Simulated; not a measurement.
Point defect: Cu on an Al site in AlAs

The calculation used an electronic-structure code, DFT PBE, scalar-relativistic, plane waves, PAW. Run with 420 eV cutoff, 2×2×2 k-mesh, shifted by half a step, Gaussian smearing of 0.01 eV, collinear spin.

Host crystal, relaxed:

```xyz
4
Lattice="4.0417 0.0000 0.0000 -2.0208 3.5002 0.0000 0.0000 0.0000 6.6412" Properties=species:S:1:pos:R:3 pbc="T T T"
Al    0.0000    2.3334    0.0046
Al    2.0208    1.1667    3.3252
As    0.0000    2.3334    2.4925
As    2.0208    1.1667    5.8130
```

Supercell of 48 atoms, rows in host cell vectors: 2 2 1; -2 0 1; 0 -2 1. Atoms relax at the host's cell, keeping the symmetry that the supercell leaves at the site. The cell is small, so energies carry finite-size errors of tenths of an eV. The host's Kohn–Sham gap is 1.70 eV. Atoms are taken from and returned to the elements' standard states. Charged cells are corrected for image charges with the computed static dielectric tensor (mean 11.5) and aligned with the host's potential at far atoms (alignment terms reach 0.07 eV). No band-filling term is added, and the Fermi level counts from the host's valence band top.

Defect: Cu on an Al site set at (0.333, 0.667, 0.001) of the host cell. Before relaxation its nearest neighbours are 3 As at 2.48 Å, 1 As at 2.49 Å.

| charge | E_f at the valence band top (eV) | over the neutral state (eV) | moment (μB) | largest move (Å) | atoms near the site |
| --- | --- | --- | --- | --- | --- |
| +1 | 2.52 | 0.07 | 0.50 | 0.09 | 1 As at 2.38 Å, 3 As at 2.42 Å |
| 0 | 2.45 | 0.00 | 0.50 | 0.10 | 1 As at 2.38 Å, 3 As at 2.42 Å |
| -1 | 2.74 | 0.29 | 1.00 | 0.08 | 1 As at 2.40 Å, 3 As at 2.42 Å |

Among the charges computed the stable one is 0 at the valence band top, changing to -1 at 0.29 eV. In charge +1 the extra carrier would gain by moving to a band edge of the host, so it isn't bound in the gap. In charge +1, 0, -1 the cell has partly filled bands: a level of the defect may be part filled, the carrier may sit in the host's bands, or levels may cross between the k points, so transitions that involve it are doubtful. Fractional moments come from partly filled bands of the small cell.

Time and hardware: 6 of the runs behind this took 1.9 s to 6.9 min of wall time each (median 25 s), on 1 to 4 threads of Arm Neoverse V1 (where recorded). Of these: PBE single point, 35 s on 4 threads; PBE relaxation (2 runs), 6.5 to 6.9 min each on 4 threads. Launch command of the longest: `dft run input.yaml --threads 4 --pin off --max-ram 10240MiB --backend cpu --events-out ev --progress --plain --runs-dir out`. The times give a sense of scale, and aren't a controlled comparison. Some machines were shared, and the program was a development build.
